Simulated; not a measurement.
A plane-wave DFT run (scalar-relativistic PAW potentials unless the input names others): input and command.

```yaml
crystal:
  lattice:
    - [-1.0e-10, 5.5743817708, -5.2431684095]
    - [4.8275562239, -2.7871908853, -5.2431684095]
    - [-4.8275562239, -2.7871908854, -5.2431684095]
  atoms:
    - { symbol: Ga, position: [0.9486233688, 0.2797893754, 0.2788171453] }
    - { symbol: Ga, position: [0.2797782362, 0.9486260766, 0.2787918927] }
    - { symbol: Ga, position: [0.9569219396, 0.5953170215, 0.937988127] }
    - { symbol: Ga, position: [0.6080326994, 0.6080124904, 0.2848097523] }
    - { symbol: Ga, position: [0.2801569505, 0.2801739434, 0.9431368143] }
    - { symbol: Ga, position: [0.9465072312, 0.9465221736, 0.6134605748] }
    - { symbol: Ga, position: [0.5953501142, 0.9569330301, 0.9380093077] }
    - { symbol: Ga, position: [0.2814438212, 0.6137187977, 0.6100830787] }
    - { symbol: Ga, position: [0.6137001615, 0.281458989, 0.6100967432] }
    - { symbol: Ga, position: [0.8972350842, 0.8973004541, 0.2371618872] }
    - { symbol: Ga, position: [0.2253078412, 0.5590938285, 0.2226846969] }
    - { symbol: Ga, position: [0.8906039277, 0.2220254451, 0.8900099812] }
    - { symbol: Ga, position: [0.5590482048, 0.2253164452, 0.2226969229] }
    - { symbol: Ga, position: [0.2220141822, 0.8906366254, 0.8899946099] }
    - { symbol: Ga, position: [0.8933584739, 0.5572224615, 0.555428046] }
    - { symbol: Ga, position: [0.5580375337, 0.5580698504, 0.8873826982] }
    - { symbol: Ga, position: [0.2247100458, 0.2247319788, 0.5562679049] }
    - { symbol: Ga, position: [0.5571863039, 0.8933698169, 0.5554275264] }
    - { symbol: "N", position: [0.8217854869, 0.1550853386, 0.1539899148] }
    - { symbol: "N", position: [0.1550278202, 0.8218250039, 0.1539689928] }
    - { symbol: "N", position: [0.8205772698, 0.4841673564, 0.8177335455] }
    - { symbol: "N", position: [0.4905730929, 0.4905944258, 0.1507633168] }
    - { symbol: "N", position: [0.1538231654, 0.1538518565, 0.819290209] }
    - { symbol: "N", position: [0.8197614131, 0.8197810056, 0.4911935934] }
    - { symbol: "N", position: [0.4841462237, 0.8206152368, 0.8177403807] }
    - { symbol: "N", position: [0.1558132281, 0.4881929581, 0.4852524547] }
    - { symbol: "N", position: [0.4881696972, 0.155833013, 0.4852591949] }
    - { symbol: "N", position: [0.0981321082, 0.0981250334, 0.4322488815] }
    - { symbol: "N", position: [0.4351596822, 0.7676236954, 0.4274251115] }
    - { symbol: "N", position: [0.102228203, 0.4298707465, 0.0987008474] }
    - { symbol: "N", position: [0.7676140831, 0.435147817, 0.4274698145] }
    - { symbol: "N", position: [0.4298361067, 0.1022609823, 0.0986804156] }
    - { symbol: "N", position: [0.0980922045, 0.7633141966, 0.7647416579] }
    - { symbol: "N", position: [0.7785106171, 0.7785855394, 0.0819016932] }
    - { symbol: "N", position: [0.4328473864, 0.4328719143, 0.762637917] }
    - { symbol: "N", position: [0.7633021239, 0.0981155127, 0.7647220369] }
    - { symbol: H, position: [0.8576711268, 0.857482667, 0.9824230151] }
  host:
    lattice:
      - [3.2183708159, 0.0, 0.0]
      - [-1.609185408, 2.7871908854, 0.0]
      - [0.0, 0.0, 5.2431684095]
    atoms:
      - { symbol: Ga, position: [0.6666666667, 0.3333333333, 0.4991348631] }
      - { symbol: Ga, position: [0.3333333333, 0.6666666667, 0.9991348631] }
      - { symbol: "N", position: [0.6666666667, 0.3333333333, 0.8758651369] }
      - { symbol: "N", position: [0.3333333333, 0.6666666667, 0.3758651369] }
total_charge: 1
basis:
  ecutwfc: 420
  xc_grid: 2
kpoints:
  mp_grid: { grid: [2, 2, 2], shift: [0.5, 0.5, 0.5] }
hamiltonian:
  xc: pbe
  hubbard: { sites: [{ species: "N", l: f, u_eff: 30.0 }] }
scf:
  occupations: { method: gaussian, width: 0.01 }
  max_iter: 100
output:
  forces: true
  eigenvalues: true
```

```bash
dft run input.yaml --threads 4 --pin off --max-ram 10240MiB --backend cpu --events-out ev --progress --plain --runs-dir out
```

**Question.** What will the program do with this input?

**Answer.** The program refuses it, because of a U on a shell that isn't there (hamiltonian.hubbard: not typed → {"sites": [{"species": "N", "l": "f", "u_eff": 30.0}]}). Without that key it is accepted.

Abridged log:
```
Error: inconsistent input (hamiltonian.hubbard.sites[].l, hamiltonian.hubbard.sites[].shell): the file of N doesn't list 4f, and it can't be added: PBE doesn't bind the shell 4f of the free atom, whose level lies at +1.14 eV. Type an atom or ion with it (hamiltonian.pseudopotentials.projection_atoms), take another file or name another shell
```